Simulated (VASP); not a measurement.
The system is KCaF3.

```
CELL_PARAMETERS angstrom
4.48173 0.00000 0.00000
0.00000 4.48173 0.00000
0.00000 0.00000 4.48173
ATOMIC_POSITIONS crystal
Ca 0.00000 0.00000 0.00000
K 0.50000 0.50000 0.50000
F 0.50000 0.00000 0.00000
F 0.00000 0.00000 0.50000
F 0.00000 0.50000 0.00000
```

The cell comes from a database or a generator and needn't be the stable form of this composition.

```yaml
Program: VASP 6.6.1
Task: relaxation of cell and atoms
Functional: r2SCAN
Dispersion: D4
Potentials_or_basis: VASP PAW PBE potentials, release 64 (Ca_sv, K_sv, F)
Cutoff: 600 eV
k_mesh: 6 × 6 × 6
Occupations: gaussian, width 0.05 eV
Spin: no spin polarisation
```

At the start: pressure -2.2 GPa; volume 18.00 Å³/atom.

Q: How do energy, volume and symmetry change on relaxing?

A: Over 3 steps the energy falls by 5.6 meV/atom and the volume is 17.24 Å³/atom (-4.3 %); space group Pm-3m (No. 221, to 0.05 Å).

Step by step:
| step | energy change (eV) | largest force (eV/Å) | pressure (GPa) | volume (Å³) |
| --- | --- | --- | --- | --- |
| 1 | 0.0000 | 0.0000 | -2.20 | 90.02 |
| 2 | -0.0269 | 0.0000 | -0.44 | 86.84 |
| 3 | -0.0279 | 0.0000 | -0.02 | 86.18 |

Final structure:
```
Ca K F
1.0
     4.41702    0.00000    0.00000
     0.00000    4.41702    0.00000
     0.00000    0.00000    4.41702
Ca K F
1 1 3
Direct
  0.00000 0.00000 0.00000
  0.50000 0.50000 0.50000
  0.50000 0.00000 0.00000
  0.00000 0.00000 0.50000
  0.00000 0.50000 0.00000
```

Caveat: the PAW data sets were made with another functional, which shifts forces and pressure a little.

Run time: the r2SCAN+D4 cell relaxation behind this (5 atoms in its input) took 3.7 min of wall time on one MPI rank of Intel Xeon 6975P-C (Granite Rapids). Command: `mpirun -np 1 vasp_std > vasp.out`. The host was shared with other jobs.
